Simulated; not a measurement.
SrC2 (CaC2-type structure): a workflow

**What was measured.** A cell as deposited of tetragonal SrC2 (space group I4/mmm), temperature not stated, from the Crystallography Open Database (2000), has a, c = 4.114, 6.766 Å and 19.09 Å³/atom.

Level of theory: DFT, PBE, scalar-relativistic, no spin polarisation; plane waves to 420 eV with PAW datasets, Γ-centred 12×12×12 mesh, 0.05 eV Gaussian smearing; PAW files: the program's generated set soft_2.

The start was a prototype's sites filled with these elements; the Crystallography Open Database holds the compound in this structure.

Starting cell, 1 % over the database's volume:

```
CELL_PARAMETERS angstrom
-2.06583 2.06583 3.38817
2.06583 -2.06583 3.38817
2.06583 2.06583 -3.38817
ATOMIC_POSITIONS crystal
Sr 0.00000 0.00000 0.00000
C 0.40600 0.40600 0.00000
C 0.59400 0.59400 0.00000
```

The steps in volume:

| run | level | k-mesh | kind | V (Å³/atom) | P (GPa) | E − E(final) (meV/atom) | gap on the mesh (eV) |
| --- | --- | --- | --- | --- | --- | --- | --- |
| 1 | PBE | 12×12×12 | cell and atoms relaxed | 19.28 | 0.0 | 0.0 | 1.70 |

Cell and atoms are those of this level's equilibrium.

The final structure (symmetry read at 0.01 Å). It takes space group I4/mmm (No. 139, tetragonal). Conventional cell: a = 4.123 Å, b = 4.123 Å, c = 6.805 Å, α = 90.00°, β = 90.00°, γ = 90.00°. Sr (site symmetry 4/mmm) has 10 C at 2.77 to 2.98 Å as nearest neighbours. C (site symmetry 4mm) has 1 C at 1.26 Å as nearest neighbours. (Neighbours are counted to 15 % beyond the shortest distance.)

```tsv
atom	site	symmetry	x	y	z
Sr	2a	4/mmm	0.0000	0.0000	0.0000
C	4e	4mm	0.0000	0.0000	0.4073
```

At the final geometry the gap, band path included, is 1.70 eV. The equation of state gives B0 = 47 GPa and B0′ = 4.6. The elastic tensor is not positive definite, so the structure is mechanically unstable (smallest eigenvalue -3.6 GPa). Against the elements' standard states, run alike and uncorrected, the formation energy is 0.02 eV/atom. The runs in the table took roughly 1 core-minutes.

**Comparison.** The computed cell (4.123, 6.805 Å, 19.28 Å³/atom) differs from the database's by +1.0 % in volume, about +0.3 % in length. PBE usually overestimates volumes by a few per cent. The static lattice also lacks zero-point motion and thermal expansion, roughly 1.4 to 3.5 % in volume at 300 K (room temperature assumed) by Grüneisen's rule, γ·3k_BT/(B0·V0) with γ of 1 to 2.5, so its own overestimate is larger than the figure.

Kohn–Sham gaps of semilocal functionals lie under measured ones, often by a third or more.

Hardware used for the timed runs behind this: 2 threads of AMD EPYC 7R43 (Zen 3). The hosts were shared, and the program was a development build.
